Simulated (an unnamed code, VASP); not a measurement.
**AlP in VASP and in the unnamed code**

```
CELL_PARAMETERS angstrom
0.00000 2.86178 2.65736
2.86178 0.00000 2.65736
2.86178 2.86178 0.00000
ATOMIC_POSITIONS crystal
Al 0.00000 0.00000 0.00000
P 0.75000 0.75000 0.75000
```

Change from the starting cell: strain +0.050 along x and y, -0.025 along z, atoms carried along.

Alike in both runs: task single point; functional PBE; k mesh 8 × 8 × 8; occupations gaussian, width 0.05 eV; no spin polarisation.

|  | VASP | unnamed code |
| --- | --- | --- |
| version | VASP 6.6.1 | unnamed code |
| potentials or method | VASP PAW PBE potentials, release 64 (Al, P) | scalar-relativistic, plane waves, PAW |
| plane-wave cutoff (eV) | 520 | 420 |
| valence electrons in the cell | 8 | 8 |

```csv
,VASP,unnamed code,unnamed code less VASP
gap on the k mesh at the Fermi level (eV),1.28,1.28,+0.002
least direct gap on the mesh (eV),2.49,2.49,+0.002
pressure (GPa),-3.4,-3.3,+0.08
largest component of the traceless stress (GPa),2.81,2.80,-0.010
```

The functional is the same, so the differences come from potentials, cutoffs and numerics.

A k mesh can miss the band edges.
